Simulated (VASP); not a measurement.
Runs of VASP 6.6.1 on ScF3. It takes space group Pm-3m (No. 221, cubic). Conventional cell: a = 4.012 Å, b = 4.012 Å, c = 4.012 Å, α = 90.00°, β = 90.00°, γ = 90.00°. Sc (site symmetry m-3m) is surrounded by 6 F at 2.01 Å. F (site symmetry 4/mmm) is surrounded by 2 Sc at 2.01 Å. 

```csv
task,level,potentials or basis,cell,cutoff (eV),gap on the mesh (eV),pressure (GPa),relaxed volume (Å³/atom)
band structure,PBEsol,"VASP PAW PBE potentials, release 64 (Sc_sv, F)",as given,520,(a),-,-
relaxation of cell and atoms,RPBE,"VASP PAW PBE potentials, release 64 (Sc_sv, F)",relaxed,600,6.01,0.0,17.38
band structure,LDA,"VASP PAW LDA potentials, release 64 (Sc_sv, F)",as given,520,6.21,-,-
relaxation of cell and atoms,PBEsol,"VASP PAW PBE potentials, release 64 (Sc_sv, F)",relaxed,600,(b),0.0,16.31
band structure,RPBE,"VASP PAW PBE potentials, release 64 (Sc_sv, F)",as given,520,6.41,-,-
relaxation of cell and atoms,LDA,"VASP PAW LDA potentials, release 64 (Sc_sv, F)",relaxed,600,6.34,0.0,(c)
```

Alike in all rows: no spin polarisation; k mesh 7 × 7 × 7; smearing fermi-dirac 0.05 eV.

Estimate the missing entries.

(a) 6.30; (b) 6.25; (c) 15.77.

Caveats: the PAW data sets were made with another functional, which shifts forces and pressure a little (some runs); an odd mesh through Γ misses points on the zone boundary, where band edges often lie (some runs).

Runs at the PBE level aren't shown here.

Wall-clock times with 4 atoms in the input: LDA cell relaxation, 42 s; RPBE cell relaxation, 50 s; PBEsol cell relaxation, 52 s; LDA band structure, 72 s; RPBE band structure, 2.8 min; PBEsol band structure, 3.2 min. They ran on one MPI rank of Intel Xeon Platinum 8488C (Sapphire Rapids). Launch command: `mpirun -np 1 vasp_std > vasp.out`. Each time covers all that its run computed. The hosts were shared, so the times are rough.
